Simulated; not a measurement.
**Co on a Sn site in SnO₂**

Computed with DFT PBE, scalar-relativistic, plane waves, PAW. Run with 420 eV cutoff, 2×2×2 k-mesh, shifted by half a step, Gaussian smearing of 0.01 eV, collinear spin.

Host crystal, relaxed:

```
CELL_PARAMETERS angstrom
4.78924 0.00000 0.00000
0.00000 5.82418 0.00000
0.00000 0.00000 5.30558
ATOMIC_POSITIONS crystal
Sn 0.50000 0.66517 0.75000
Sn 0.00000 0.83483 0.25000
Sn 0.50000 0.33483 0.25000
Sn 0.00000 0.16517 0.75000
O 0.73014 0.60707 0.07817
O 0.23014 0.89293 0.92183
O 0.76986 0.89293 0.57817
O 0.26986 0.60707 0.42183
O 0.73014 0.39293 0.57817
O 0.23014 0.10707 0.42183
O 0.76986 0.10707 0.07817
O 0.26986 0.39293 0.92183
```

Supercell of 48 atoms, rows in host cell vectors: -1 1 1; -1 -1 -1; 1 -1 1. Atoms relax at the host's cell, keeping the symmetry that the supercell leaves at the site. The cell is small, so energies carry finite-size errors of tenths of an eV. The host's Kohn–Sham gap is 0.99 eV. Atoms are taken from and returned to the elements' standard states. Charged cells are corrected for image charges with the computed static dielectric tensor (mean 13.5) and aligned with the host's potential at far atoms (alignment terms reach 0.32 eV). No band-filling term is added, and the Fermi level counts from the host's valence band top.

Defect: Co on a Sn site at (0.500, 0.665, 0.750) of the host cell.

(1) What is the formation energy of the neutral defect?

(2) Does the neutral defect carry a moment, and how do its surroundings relax?

(3) Charges +1, 0, -1 were computed. Which is stable where in the gap?

Results:

(1) 3.50 eV.

(2) It changes the cell's moment by 1.00 μB. The nearest neighbours before are 2 O at 2.06 Å, 2 O at 2.09 Å, 2 O at 2.13 Å; after relaxation the atoms near the site are 4 O at 1.95 Å, 2 O at 1.96 Å; the largest move is 0.18 Å.

(3) Among the charges computed the stable one is +1 at the valence band top, changing to 0 at 0.44 eV. Levels between neighbouring charges: (+1/0) 0.44 eV, (0/-1) 1.52 eV.

Cost: 7 of the runs behind this (inputs of 2 to 48 atoms) took 6.6 s to 4.6 min of wall time each (median 45 s), on 1 to 4 threads of Intel Xeon 6975P-C (Granite Rapids), where recorded. For example: PBE single point, 9 s on 4 threads; PBE relaxation (3 runs), 3.4 to 4.6 min each on 4 threads. Launch command of the longest: `dft run input.yaml --threads 4 --pin off --max-ram 10240MiB --backend cpu --events-out ev --progress --plain --runs-dir out`. This isn't a like-for-like benchmark. Some machines were shared, so the times are rough. The program was a development build.
